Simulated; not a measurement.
Set up this calculation, as the native input.

```
Task                : single point
Functional          : r2SCANh
Potentials or basis : built-in PAW
Cutoff              : 500 eV (not typed: the program's choice for these potentials)
k mesh              : 6 × 6 × 4
Occupations         : fermi-dirac, width 0.05 eV
Spin                : collinear spin, ferromagnetic start
Starting moments    : [3.0, 3.0] μB
```

Fe:

```
Fe
1.0
     2.43416    0.00000    0.00000
    -1.21708    2.10804    0.00000
     0.00000    0.00000    3.84193
Fe
2
Direct
  0.66667 0.33333 0.75000
  0.33333 0.66667 0.25000
```

This isn't the form of Fe at room conditions, which is bcc.

These files were run (other wordings do the same):

input.yaml

```yaml
crystal:
  lattice:
    - [2.4341575853, 0.0, 0.0]
    - [-1.2170787927, 2.1080423057, 0.0]
    - [0.0, 0.0, 3.84193447]
  atoms:
    - { symbol: Fe, position: [0.6666666667, 0.3333333333, 0.75], spin: 3.0 }
    - { symbol: Fe, position: [0.3333333333, 0.6666666667, 0.25], spin: 3.0 }
hamiltonian:
  xc: r2scanh
  pseudopotentials: { kind: paw }
magnetization:
  spin_polarized: true
kpoints:
  mp_grid: { grid: [6, 6, 4] }
scf:
  occupations: { method: fermi_dirac, width: 0.05 }
output:
  forces: true
  stress: true
  eigenvalues: true
```

Potentials or basis: built-in PAW.

Launch:

```console
$ dft run input.yaml --threads 2 --pin off --max-ram 5632MiB --backend cpu --events-out ev --progress --plain --runs-dir out
```

It gave:

The pressure is 60.7 GPa, the band gap on the k mesh is none (metal or under the smearing width) and the net moment is 5.36 μB per cell. The absolute moment is 5.85 μB per cell and the site moments are Fe +2.79 μB.

Caveat: the k mesh is coarse (spacing up to 0.50 Å⁻¹), so the values aren't converged, least of all with exact exchange; the magnetic or orbital state may not be the lowest; the pressure on the cell as given is tens of GPa; the pressure holds a Pulay correction of +0.4 GPa for the finite cutoff; the PAW data sets come from PBE, with cores solved anew for the run's functional, which leaves a small shift of forces and pressure; the thresholds are loose for stress.

Wall time 2.1 min on 2 threads of Intel(R) Xeon(R) Processor @ 2.50GHz (Skylake/Cascade Lake) (shared host), peak memory 0.75 GiB.
